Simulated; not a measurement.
A first try at a band structure of PbS, space group Pma2, using the Python package of the program (0.2.0).

The cells in order, each with its output:

**Cell 1**
```python
from collections import Counter
from dataclasses import dataclass
import json

import dft as az
import matplotlib.pyplot as plt
import numpy as np
from pymatgen.core import Structure
from pymatgen.core import Lattice, Structure
from pymatgen.io.ase import AseAtomsAdaptor
```

**Cell 2**
```python
@dataclass
class Settings:
    sigma: float = 0.02
    xc: str = "pbesol"
    cutoff: int = 550
    tolerance: float = 1e-09
    n_empty: int = 10
```

**Cell 3**
```python
settings = Settings()
```

**Cell 4**
```python
pmg_structure = Structure(
    Lattice([(7.003867, 0.0, 0.0), (0.0, 6.145872, 0.0), (0.0, 0.0, 6.277372)]),
    ["Pb", "Pb", "Pb", "Pb", "S", "S", "S", "S"],
    [
        (0.25, 0.305372, 0.000899),
        (0.75, 0.694628, 0.000899),
        (0.75, 0.1644, 0.546534),
        (0.25, 0.8356, 0.546534),
        (0.0, 0.0, 0.860383),
        (0.5, 0.0, 0.860383),
        (0.25, 0.246868, 0.412083),
        (0.75, 0.753132, 0.412083),
    ],
)
system = az.Crystal.from_ase(AseAtomsAdaptor.get_atoms(pmg_structure))
```

**Cell 5**
```python
# vertices of the path, as fractions of the reciprocal vectors
path = [
    ("G", (0.0, 0.0, 0.0)),
    ("X", (0.5, 0.0, 0.0)),
    ("S", (0.5, 0.5, 0.0)),
    ("Y", (0.0, 0.5, 0.0)),
    ("G", (0.0, 0.0, 0.0)),
]
calc = (
    system.calculation()
    .occupations(az.OccupationsMethod.COLD, width=settings.sigma)
    .functional(settings.xc)
    .basis(settings.cutoff)
    .scf(tolerance=settings.tolerance)
    .kpoints(4)
    .pseudopotentials("paw")
    .band_structure([point for _, point in path], intervals=4)
    .scf(extra_bands=settings.n_empty)
)
res = calc.run(events_out="events.ndjson")
report = res.report
```

**Cell 6**
```python
report["n_kpoints"], report["n_symmetry_ops"], report["n_pw"]
```
Output:
```text
(27, 4, 7917)
```

**Cell 7**
```python
report["kweights"]
```
Output:
```text
[0.015625, 0.03125, 0.015625, 0.03125, 0.0625, 0.03125, 0.015625, 0.03125, 0.015625, 0.03125,
 0.0625, 0.03125, 0.0625, 0.125, 0.0625, 0.03125, 0.0625, 0.03125, 0.015625, 0.03125, 0.015625,
 0.03125, 0.0625, 0.03125, 0.015625, 0.03125, 0.015625]
```

**Cell 8**
```python
with open("events.ndjson") as stream:
    kinds = Counter(json.loads(line)["event"] for line in stream)
print("events:", {kind: kinds[kind] for kind in ("scf_iter", "scf_done", "notice", "finished")})

print("%-22s %14.5f eV" % ("F = E - TS", report["energy_ev"]))
print("%-22s %14.5f eV" % ("E", report["internal_energy_ev"]))
print("%-22s %14.5f eV" % ("Harris-Foulkes", report["harris_foulkes_ev"]))
print("%-22s %14.5f eV" % ("Fermi level", report["fermi_energy_ev"]))
```
Output:
```text
events: {'scf_iter': 9, 'scf_done': 1, 'notice': 2, 'finished': 1}
Traceback (most recent call last):
  File "<cell 8>", line 5, in <module>
    print("%-22s %14.5f eV" % ("F = E - TS", report["energy_ev"]))
                                             ~~~~~~^^^^^^^^^^^^^
KeyError: 'energy_ev'
```

What is wrong, and how is it mended?

The fault: the report has no such key (the free energy stands under free_energy_ev). The correction:

```diff
--- before
+++ after
@@
 
-print("%-22s %14.5f eV" % ("F = E - TS", report["energy_ev"]))
+print("%-22s %14.5f eV" % ("F = E - TS", report["free_energy_ev"]))
 print("%-22s %14.5f eV" % ("E", report["internal_energy_ev"]))
```

The cells in order, each with its output:

(earlier cells as before)

In [8]:
```python
with open("events.ndjson") as stream:
    kinds = Counter(json.loads(line)["event"] for line in stream)
print("events:", {kind: kinds[kind] for kind in ("scf_iter", "scf_done", "notice", "finished")})

print("%-22s %14.5f eV" % ("F = E - TS", report["free_energy_ev"]))
print("%-22s %14.5f eV" % ("E", report["internal_energy_ev"]))
print("%-22s %14.5f eV" % ("Harris-Foulkes", report["harris_foulkes_ev"]))
print("%-22s %14.5f eV" % ("Fermi level", report["fermi_energy_ev"]))
```
```text
events: {'scf_iter': 9, 'scf_done': 1, 'notice': 2, 'finished': 1}
F = E - TS               -50561.88067 eV
E                        -50561.88067 eV
Harris-Foulkes           -50561.88067 eV
Fermi level                   5.25585 eV
```

In [9]:
```python
final = Structure(res.lattice.cell_ang, [s.symbol for s in res.lattice.sites], [s.position_frac for s in res.lattice.sites])
distances = np.array([n.nn_distance for shell in final.get_all_neighbors(5.0) for n in shell])
values, counts = np.unique(distances.round(2), return_counts=True)
print("distance (A)  neighbours per atom")
for value, count in list(zip(values, counts))[:14]:
    print(f"{value:10.2f} {count / len(final):10.2f}")
```
```text
distance (A)  neighbours per atom
      2.61       0.50
      2.66       0.50
      2.71       1.00
      2.82       1.00
      3.50       0.50
      3.64       1.00
      3.65       1.00
      3.71       0.50
      3.72       0.50
      4.04       0.50
      4.06       0.50
      4.17       1.00
      4.24       0.50
      4.33       0.50
```

In [10]:
```python
bands = res.band_structure()
fermi = bands.fermi_energy_ev
print(f"zero of the bands: {fermi:.3f} eV, the Fermi level found on the SCF mesh")
reciprocal = 2 * np.pi * np.linalg.inv(res.lattice.cell_ang).T
steps = np.linalg.norm(np.diff(bands.kpoints_frac @ reciprocal, axis=0), axis=1)
distance = np.concatenate([[0], np.cumsum(steps)])
fig, ax = plt.subplots(figsize=(5, 4))
for channel, colour in zip(bands.channels, ("C0", "C3")):
    ax.plot(distance, channel.eigenvalues_ev - fermi, colour, lw=1)
ax.set_xticks(distance[::4], [label for label, _ in path])
ax.set(ylim=(-6, 6), ylabel="E - E_F (eV)", xlim=(0, distance[-1]))
ax.grid(axis="x")
fig.savefig("bands.png", dpi=100)
first = bands.channels[0].eigenvalues_ev - fermi
near = np.argsort(np.abs(first.mean(axis=0)))[:4]
for band in sorted(near):
    print(f"band {band + 1}: {first[:, band].min():.3f} to {first[:, band].max():.3f} eV")
```
```text
zero of the bands: 5.256 eV, the Fermi level found on the SCF mesh
band 37: -1.915 to -1.197 eV
band 38: -1.760 to -1.134 eV
band 39: -1.366 to -0.775 eV
band 40: -1.225 to -0.544 eV
```

Notes:
- Total energies depend on the potentials; only differences at equal settings carry meaning.
- The computed bands are complete only to about 3.5 eV above the Fermi level.
- An absolute Fermi energy rests on an arbitrary zero of the periodic potential and has no direct meaning.
- In a crystal with a gap the Fermi level's place inside it depends on smearing and mesh.
- The structure comes from a database of computed cells and needn't be a stable or known phase.
- Levels are Kohn-Sham eigenvalues on this mesh, without spin-orbit coupling.
- Finished in 54 s on 1 thread of Arm Neoverse V2 (shared host), peak memory 0.82 GiB.
